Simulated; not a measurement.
**CoB$_{23}$P$_{24}$: course of a relaxation**

Method: DFT PBE, scalar-relativistic, plane waves, PAW. (420 eV cutoff, 2×2×2 k-mesh, shifted by half a step, Gaussian smearing of 0.01 eV, collinear spin)

What was changed: Co on a B site (Wyckoff letter b), charge +0, atoms relaxed at the host's cell.

In a supercell of 48 atoms the defect feels its periodic images, and the cell reads as a metal on the mesh, so a level in the gap can't be told from a carrier in the bands.

Command:

```bash
dft run input.yaml --threads 4 --pin off --max-ram 6144MiB --backend cpu --events-out ev --progress --plain --runs-dir out
```

Input:

```yaml
crystal:
  lattice:
    - [-3.1997435156, 5.5421183402, -5.3056159553]
    - [6.3994870312, 1.0e-10, -5.3056159553]
    - [-3.1997435155, -5.5421183402, -5.3056159553]
  atoms:
    - { symbol: Co, position: [0.9998736283, 0.166540295, 0.3332069617], spin: 3.0 }
    - { symbol: B, position: [0.666540295, 0.3332069617, 0.4998736283] }
    - { symbol: B, position: [0.3332069617, 0.9998736283, 0.166540295] }
    - { symbol: B, position: [0.166540295, 0.8332069617, 0.4998736283] }
    - { symbol: B, position: [0.8332069617, 0.4998736283, 0.166540295] }
    - { symbol: B, position: [0.4998736283, 0.666540295, 0.3332069617] }
    - { symbol: B, position: [0.166540295, 0.3332069617, 0.9998736283] }
    - { symbol: B, position: [0.8332069617, 0.9998736283, 0.666540295] }
    - { symbol: B, position: [0.4998736283, 0.166540295, 0.8332069617] }
    - { symbol: B, position: [0.9998736283, 0.666540295, 0.8332069617] }
    - { symbol: B, position: [0.666540295, 0.8332069617, 0.9998736283] }
    - { symbol: B, position: [0.3332069617, 0.4998736283, 0.666540295] }
    - { symbol: B, position: [0.3332069617, 0.166540295, 0.4998736283] }
    - { symbol: B, position: [0.9998736283, 0.3332069617, 0.666540295] }
    - { symbol: B, position: [0.666540295, 0.9998736283, 0.3332069617] }
    - { symbol: B, position: [0.4998736283, 0.8332069617, 0.666540295] }
    - { symbol: B, position: [0.166540295, 0.4998736283, 0.3332069617] }
    - { symbol: B, position: [0.8332069617, 0.666540295, 0.4998736283] }
    - { symbol: B, position: [0.4998736283, 0.3332069617, 0.166540295] }
    - { symbol: B, position: [0.166540295, 0.9998736283, 0.8332069617] }
    - { symbol: B, position: [0.8332069617, 0.166540295, 0.9998736283] }
    - { symbol: B, position: [0.3332069617, 0.666540295, 0.9998736283] }
    - { symbol: B, position: [0.9998736283, 0.8332069617, 0.166540295] }
    - { symbol: B, position: [0.666540295, 0.4998736283, 0.8332069617] }
    - { symbol: P, position: [0.8751263717, 0.0417930383, 0.208459705] }
    - { symbol: P, position: [0.5417930383, 0.208459705, 0.3751263717] }
    - { symbol: P, position: [0.208459705, 0.8751263717, 0.0417930383] }
    - { symbol: P, position: [0.0417930383, 0.708459705, 0.3751263717] }
    - { symbol: P, position: [0.708459705, 0.3751263717, 0.0417930383] }
    - { symbol: P, position: [0.3751263717, 0.5417930383, 0.208459705] }
    - { symbol: P, position: [0.0417930383, 0.208459705, 0.8751263717] }
    - { symbol: P, position: [0.708459705, 0.8751263717, 0.5417930383] }
    - { symbol: P, position: [0.3751263717, 0.0417930383, 0.708459705] }
    - { symbol: P, position: [0.8751263717, 0.5417930383, 0.708459705] }
    - { symbol: P, position: [0.5417930383, 0.708459705, 0.8751263717] }
    - { symbol: P, position: [0.208459705, 0.3751263717, 0.5417930383] }
    - { symbol: P, position: [0.208459705, 0.0417930383, 0.3751263717] }
    - { symbol: P, position: [0.8751263717, 0.208459705, 0.5417930383] }
    - { symbol: P, position: [0.5417930383, 0.8751263717, 0.208459705] }
    - { symbol: P, position: [0.3751263717, 0.708459705, 0.5417930383] }
    - { symbol: P, position: [0.0417930383, 0.3751263717, 0.208459705] }
    - { symbol: P, position: [0.708459705, 0.5417930383, 0.3751263717] }
    - { symbol: P, position: [0.3751263717, 0.208459705, 0.0417930383] }
    - { symbol: P, position: [0.0417930383, 0.8751263717, 0.708459705] }
    - { symbol: P, position: [0.708459705, 0.0417930383, 0.8751263717] }
    - { symbol: P, position: [0.208459705, 0.5417930383, 0.8751263717] }
    - { symbol: P, position: [0.8751263717, 0.708459705, 0.0417930383] }
    - { symbol: P, position: [0.5417930383, 0.3751263717, 0.708459705] }
  host:
    lattice:
      - [3.1997435156, 0.0, 0.0]
      - [-1.5998717578, 2.7710591701, 0.0]
      - [0.0, 0.0, 5.3056159553]
    atoms:
      - { symbol: B, position: [0.6666666667, 0.3333333333, 0.500379115] }
      - { symbol: B, position: [0.3333333333, 0.6666666667, 0.000379115] }
      - { symbol: P, position: [0.6666666667, 0.3333333333, 0.874620885] }
      - { symbol: P, position: [0.3333333333, 0.6666666667, 0.374620885] }
basis:
  ecutwfc: 420
  xc_grid: 2
kpoints:
  mp_grid: { grid: [2, 2, 2], shift: [0.5, 0.5, 0.5] }
hamiltonian:
  xc: pbe
scf:
  occupations: { method: gaussian, width: 0.01 }
output:
  forces: true
  stress: false
  eigenvalues: true
  populations: true
  charged_corrections:
    defect_position: [0.99987363, 0.16654029, 0.33320696]
    epsilon: [[9.033, 0.0, 0.0], [0.0, 9.033, 0.0], [0.0, 0.0, 9.5571]]
magnetization:
  spin_polarized: true
relax:
  adjacent_minimum: "off"
  f_tol: 0.025
  max_steps: 45
```

F is the free energy.

Steps:

| step | F − F(1) (eV) | largest force component (eV/Å) |
| --- | --- | --- |
| 1 | 0.0000 | 3.054 |
| 2 | -0.8416 | 0.619 |
| 3 | -0.8911 | 0.121 |
| 4 | -0.8961 | 0.038 |
| 5 | -0.8963 | 0.021 |

Relaxed structure:

```cif
data_structure
_symmetry_space_group_name_H-M 'P 1'
_symmetry_Int_Tables_number 1
_cell_length_a 8.3128
_cell_length_b 8.3128
_cell_length_c 8.3128
_cell_angle_alpha 83.625
_cell_angle_beta 83.625
_cell_angle_gamma 83.625
_cell_volume 564.52
loop_
_atom_site_label
_atom_site_type_symbol
_atom_site_fract_x
_atom_site_fract_y
_atom_site_fract_z
_atom_site_occupancy
Co1 Co 0.99975 0.16642 0.33308 1
B1 B 0.66501 0.33493 0.50105 1
B2 B 0.33397 0.99792 0.16487 1
B3 B 0.16772 0.83168 0.50160 1
B4 B 0.83153 0.50064 0.16459 1
B5 B 0.50055 0.66564 0.33326 1
B6 B 0.16826 0.33438 0.99834 1
B7 B 0.83126 0.99820 0.66731 1
B8 B 0.49897 0.16659 0.83389 1
B9 B 0.99992 0.66722 0.83231 1
B10 B 0.66557 0.83223 0.99890 1
B11 B 0.33256 0.49923 0.66590 1
B12 B 0.33853 0.16589 0.50168 1
B13 B 0.99922 0.33501 0.67186 1
B14 B 0.66283 0.99708 0.33162 1
B15 B 0.50019 0.83257 0.66628 1
B16 B 0.16835 0.50520 0.33256 1
B17 B 0.83398 0.66670 0.49970 1
B18 B 0.50003 0.33304 0.16731 1
B19 B 0.16637 0.00064 0.83336 1
B20 B 0.83041 0.16495 0.99616 1
B21 B 0.33295 0.66685 0.99924 1
B22 B 0.99828 0.82950 0.16374 1
B23 B 0.66590 0.49961 0.83352 1
P1 P 0.86661 0.03328 0.19995 1
P2 P 0.54445 0.20842 0.37554 1
P3 P 0.20723 0.87489 0.04173 1
P4 P 0.04221 0.71112 0.37508 1
P5 P 0.70840 0.37390 0.04156 1
P6 P 0.37666 0.54250 0.20815 1
P7 P 0.04175 0.20887 0.87779 1
P8 P 0.70822 0.87507 0.54056 1
P9 P 0.37584 0.04148 0.70999 1
P10 P 0.87481 0.54332 0.70917 1
P11 P 0.54145 0.70811 0.87478 1
P12 P 0.20810 0.37477 0.54143 1
P13 P 0.22407 0.03527 0.37954 1
P14 P 0.86860 0.21287 0.55740 1
P15 P 0.54072 0.87288 0.20747 1
P16 P 0.37616 0.70688 0.54251 1
P17 P 0.04620 0.39073 0.20193 1
P18 P 0.70958 0.54211 0.37497 1
P19 P 0.37544 0.20831 0.04291 1
P20 P 0.04164 0.87624 0.70877 1
P21 P 0.70621 0.04081 0.87406 1
P22 P 0.20918 0.54282 0.87355 1
P23 P 0.87414 0.70739 0.03954 1
P24 P 0.54022 0.37585 0.70949 1
```

The run converged. The run took of the order of 2.6 core-minutes.